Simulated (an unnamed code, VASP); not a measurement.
**GaP: VASP beside the unnamed code**

INCAR

```
SYSTEM = GaP
PREC = Accurate
ENCUT = 600
EDIFF = 1E-6
ISMEAR = -1
SIGMA = 0.05
LREAL = .False.
LASPH = .True.
NELM = 80
ALGO = Fast
ISIF = 3
LWAVE = .False.
LCHARG = .False.
GGA = PE
IBRION = 2
NSW = 60
EDIFFG = -0.01
```

The input KPOINTS:

```
regular mesh
0
Gamma
  8 8 4
  0 0 0
```

The input POSCAR:

```
GaP
1.0
    3.8417188846      0.0000000000      0.0000000000
   -1.9208594423      3.3270261483      0.0000000000
    0.0000000000      0.0000000000      6.3329327300
Ga P
2 2
Direct
    0.3333333333      0.6666666667      0.0000544900
    0.6666666667      0.3333333333      0.5000544900
    0.3333333333      0.6666666667      0.3739455100
    0.6666666667      0.3333333333      0.8739455100
```

File input.yaml:

```yaml
crystal:
  lattice:
    - [3.8417188846, 0.0, 0.0]
    - [-1.9208594423, 3.3270261483, 0.0]
    - [0.0, 0.0, 6.33293273]
  atoms:
    - { symbol: Ga, position: [0.3333333333, 0.6666666667, 5.449e-05] }
    - { symbol: Ga, position: [0.6666666667, 0.3333333333, 0.50005449] }
    - { symbol: P, position: [0.3333333333, 0.6666666667, 0.37394551] }
    - { symbol: P, position: [0.6666666667, 0.3333333333, 0.87394551] }
hamiltonian:
  xc: pbe
  pseudopotentials: { kind: paw }
kpoints:
  mp_grid: { grid: [8, 8, 4] }
scf:
  occupations: { method: fermi_dirac, width: 0.05 }
output:
  forces: true
  stress: true
  write_density: true
  write_potential: true
  elf: true
  volumetric_format: npy
relax:
  f_tol: 0.01
  max_steps: 40
  cell: { stress_tol: 0.05 }
```

Measurements of this composition are mostly on another form, of space group No. 216.

Alike in both runs: task relaxation of cell and atoms; functional PBE; k mesh 8 × 8 × 4; occupations fermi-dirac, width 0.05 eV; no spin polarisation.

```csv
,VASP,unnamed code
version,VASP 6.6.1,unnamed code
potentials or method,"VASP PAW PBE potentials, release 64 (Ga_d, P)",unnamed-code PAW
plane-wave cutoff (eV),600,420
valence electrons in the cell,36,36
```

VASP gave:

```
gap on the k mesh at the Fermi level, each at its own relaxed structure (eV) : 1.29
relaxed volume (Å³/atom)                                                     : 20.85
relaxed cell length with the largest relative difference (Å)                 : 6.395
energy change over the relaxation (meV/atom)                                 : -5
```

Q: Estimate the unnamed code's values.

A: gap on the k mesh at the Fermi level, each at its own relaxed structure (eV): 1.29; relaxed volume (Å³/atom): 20.85; relaxed cell length with the largest relative difference (Å): 6.394; energy change over the relaxation (meV/atom): -5.

Caveats: the plane-wave basis is chosen anew once the cell has moved, so the energies of steps on either side of that aren't comparable (unnamed code). A k mesh can miss the band edges. A hybrid or GW would open this gap; PBE tends to underestimate it.

Cost of the runs:

|  | VASP | unnamed code |
| --- | --- | --- |
| wall time | not given | 27 s |
| run on | 1 core | 2 threads |
| processor | Intel Xeon Platinum 8559C (Emerald Rapids) | AMD EPYC (Zen 3) |
| launch command | `mpirun -np 1 vasp_std > vasp.out` | `dft run input.yaml --threads 2 --pin off --max-ram 5632MiB --backend cpu --events-out ev --progress --plain --runs-dir out` |

Each run was timed once on a host shared with other jobs, which can slow it. The unnamed code's time covers its whole relaxation, of 4 steps. The unnamed code was a development build. These times show the scale of the cost.
